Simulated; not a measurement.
**BaBrF: reading a single point**

```
Ba Br F
1.0
     4.52688    0.00000    0.00000
     0.00000    4.52688    0.00000
     0.00000    0.00000    7.47216
Ba Br F
2 2 2
Direct
  0.25000 0.25000 0.19110
  0.75000 0.75000 0.80890
  0.25000 0.25000 0.64970
  0.75000 0.75000 0.35030
  0.75000 0.25000 0.00000
  0.25000 0.75000 0.00000
```

Level: PBE, no spin polarisation; 420 eV; 6×6×4 Γ-centred mesh; fermi-dirac occupations (width 0.1 eV); the program, fixed geometry.

**Question.** Are the atoms at rest?

**Answer.** Nearly at rest: the largest force is 0.036 eV/Å.

**Question.** Metal or insulator? Give the gap.

**Answer.** The gap is 4.87 eV, direct at the points sampled. A semilocal functional usually gives too small a gap.

**Question.** Describe some of the short contacts.

**Answer.** Ba–F at 2.68 Å: least valence density 0.20 e/Å³ and ELF 0.08 there, a closed-shell (ionic or weak) contact. Br–Ba at 3.41 Å: least valence density 0.10 e/Å³ and ELF 0.09 there, a closed-shell (ionic or weak) contact. Br–F at 3.46 Å: least valence density 0.05 e/Å³ and ELF 0.03 there, a closed-shell (ionic or weak) contact. These are pseudo-fields; inside the PAW spheres they differ from the all-electron ones.

**Question.** Give the Bader charges.

**Answer.** Bader charges in e: Ba +1.61, Br -0.77, F -0.84. In the mean Ba gives up most and F takes most.

Origin: a database entry at a rescaled volume.

Cost: 49 s on 1 thread of Intel(R) Xeon(R) Platinum 8488C (Sapphire Rapids), on a shared host, peak memory 0.54 GiB (start from a saved density). The time holds forces, stress, Bader, DOS, bands, ELF.
